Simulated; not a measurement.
**FeO: the effect of Hubbard term**

Crystal: FeO.

```
CELL_PARAMETERS angstrom
1.51768 0.87623 2.51579
-1.51768 0.87623 2.51579
0.00000 -1.75247 2.51579
ATOMIC_POSITIONS crystal
Fe 0.00000 0.00000 0.00000
O 0.50000 0.50000 0.50000
```

Alike in all runs:

```yaml
Program: an electronic-structure code
Task: projected density of states
Functional: LDA
Potentials_or_basis: built-in PAW
Cutoff: "420 eV (not typed: the program's choice for these potentials)"
k_mesh: 11 × 11 × 11
Occupations: fermi-dirac, width 0.05 eV
Spin: collinear spin, ferromagnetic start
Starting_moments: "[3.0, 0.0] μB"
Hubbard_projectors: ortho-atomic (the default)
Double_counting: fll (the default)
```

| Hubbard term | gap on the mesh (eV) | pressure (GPa) |
| --- | --- | --- |
| none | none | -16.0 |
| Fe d U = 1 eV | ? | ? |
| Fe d U = 2 eV | none | -10.9 |
| Fe d U = 3 eV | 0.50 | -7.1 |
| Fe d U = 4 eV | 0.96 | -4.7 |
| Fe d U = 5 eV | 1.12 | -2.7 |
| Fe d U = 6 eV | 1.23 | -1.1 |
| Fe d U = 8 eV | 1.40 | 2.0 |

Task: What does the run with Hubbard term Fe d U = 1 eV give?

Result: gap on the mesh none; pressure -15.3 GPa.

Worked out: A parabola through the other rows of the pressure, of slope 3.08 GPa per eV there, gives -13.0 GPa, against the run's -15.3.

Caveats: a cell with one magnetic atom can't hold antiferromagnetic order, which such compounds often take; the PAW data sets come from PBE, with cores solved anew for the run's functional, which leaves a small shift of forces and pressure; the density of states is complete only up to the lowest level of the last band computed; the magnetic or orbital state may not be the lowest (some runs); odd divisions of the mesh miss points on the zone boundary, where band edges often lie, so the gap on the mesh can be too wide (some runs); semilocal functionals often make such compounds metallic where correlation or magnetic order opens a gap, which also shifts bond lengths (some runs).

A k mesh can miss the band edges.

A gap of «none» marks a metal or a gap under the smearing width.

Run times: 8 timed runs behind this (inputs of 2 atoms) needed 9.1 s to 2.5 min of wall time each (median 42 s), on 2 threads of Arm Neoverse V2. Launch command: `dft run input.yaml --threads 2 --pin off --max-ram 5632MiB --backend cpu --events-out ev --progress --plain --runs-dir out`. The hosts were shared, and the program was a development build.
